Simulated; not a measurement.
Be2B: strain energy, fitted

Be2B, Fm-3m, a = 4.569 Å. The structure is a COD entry; whether it is the stable form wasn't checked. The program: PBE, PAW, 420 eV, Γ-centred 12×12×8 mesh on 6 atoms, Gaussian smearing 0.10 eV; no spin polarisation. Series: uniaxial strain along a, with b, c and atoms relaxed; x is the strain in per cent. The axes a, b, c are those of the computed cell (3.231, 3.231, 4.569 Å), along [1 1 0], [-1 1 0], [0 0 1] of the cell named above. y is the free energy over the unstrained cell, V0 = 7.949 Å³/atom.

```tsv
x (%)	y (meV/atom)
-6.0	21.69
-4.0	10.78
-2.0	2.78
0.0	0.00
2.0	2.93
4.0	?
6.0	26.36
```

**Question.** Fit y = c2 x² + c3 x³ to the other rows, turn c2 into a modulus, and predict the missing energy.

**Answer.** Least squares on the rows shown. y = 0.67212 x² + 0.010337 x³. In eV per unit strain² c2 is 6.721; this is Young's modulus along the axis (E = ½ Y V0 ε²): 2 × 6.721 × 160.2 / (7.949) = 271 GPa. With a term in x⁴ added, the coefficient of x² becomes 0.7473, 11 % more, which shows how far this figure hangs on the form. At x = 4.0 the fit asked for gives 11.42 meV/atom. The run gave 11.71 meV/atom, so the fit is 0.29 meV/atom too low, within the rms miss on the fitted rows (0.35 meV/atom).

Wall times with 6 atoms in the input, where recorded: PBE single point, 4.8 s; PBE cell relaxation (6 runs), 39 to 57 s each. They ran on one thread (processor not recorded). The times give a sense of scale, and aren't a controlled comparison. The program was a development build.
